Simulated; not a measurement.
All numbers below come from DFT PBE, scalar-relativistic, plane waves, PAW. Settings: cutoff 420 eV, Γ-centred meshes spaced at most about 0.3 Å⁻¹, and about 0.25 Å⁻¹ or finer for metals (2π included), Gaussian smearing. No spin polarisation.

These are static total energies at zero pressure.

Question: Order these relaxed structures of Na2Tl by energy, lowest first, with the energy over the lowest of them.
A.

```
Na Tl
1.0
     5.75468    0.00000    0.00000
     0.00000    5.75468    0.00000
     0.00000    0.00000    3.31729
Na Tl
2 1
Direct
  0.00000 0.50000 0.50000
  0.50000 0.00000 0.50000
  0.00000 0.00000 0.00000
```

B.

```
Na Tl
1.0
    -2.03248    2.03248    5.51409
     2.03248   -2.03248    5.51409
     2.03248    2.03248   -5.51409
Na Tl
2 1
Direct
  0.65882 0.65882 0.00000
  0.34118 0.34118 0.00000
  0.00000 0.00000 0.00000
```

C.

```
Na Tl
1.0
     4.48580   -7.12941    0.00000
     4.48580    7.12941    0.00000
     0.00000    0.00000   11.76326
Na Tl
16 8
Direct
  0.07126 0.92874 0.25000
  0.92874 0.07126 0.75000
  0.60015 0.60015 0.50000
  0.39985 0.39985 0.00000
  0.49139 0.90423 0.67098
  0.50861 0.09577 0.17098
  0.90423 0.49139 0.32902
  0.09577 0.50861 0.82902
  0.40818 0.16315 0.45761
  0.59182 0.83685 0.95761
  0.16315 0.40818 0.54239
  0.83685 0.59182 0.04239
  0.78481 0.04981 0.41642
  0.21519 0.95019 0.91642
  0.04981 0.78481 0.58358
  0.95019 0.21519 0.08358
  0.33561 0.76945 0.38482
  0.66439 0.23055 0.88482
  0.76945 0.33561 0.61518
  0.23055 0.66439 0.11517
  0.72724 0.63054 0.77739
  0.27276 0.36946 0.27739
  0.63054 0.72724 0.22261
  0.36946 0.27276 0.72261
```

Answer: C (0 meV/atom), B (22 meV/atom), A (79 meV/atom). Forms: C C222_1; B MoSi2 (C11b) type, I4/mmm; A P4/mmm. Counting all near atoms (those within 1.25 times the shortest distance at each site; a plus sign parts nearer from farther groups; a slash parts the counts of unlike sites): C has Na 11/10+2/12/14, Tl 11/12; B has Na 14, Tl 8+6; A has Na 6+4, Tl 10. Origin: A and B, invented; C, reached from a Materials Project cell.

The k mesh leaves some 4 meV/atom of noise in the energy of each metallic cell. Spin–orbit coupling, which can matter for Tl, is left out. Cells relaxed within their symmetry can be saddle points. Some types were kept out of the candidates beforehand, so the set may lack a known form.
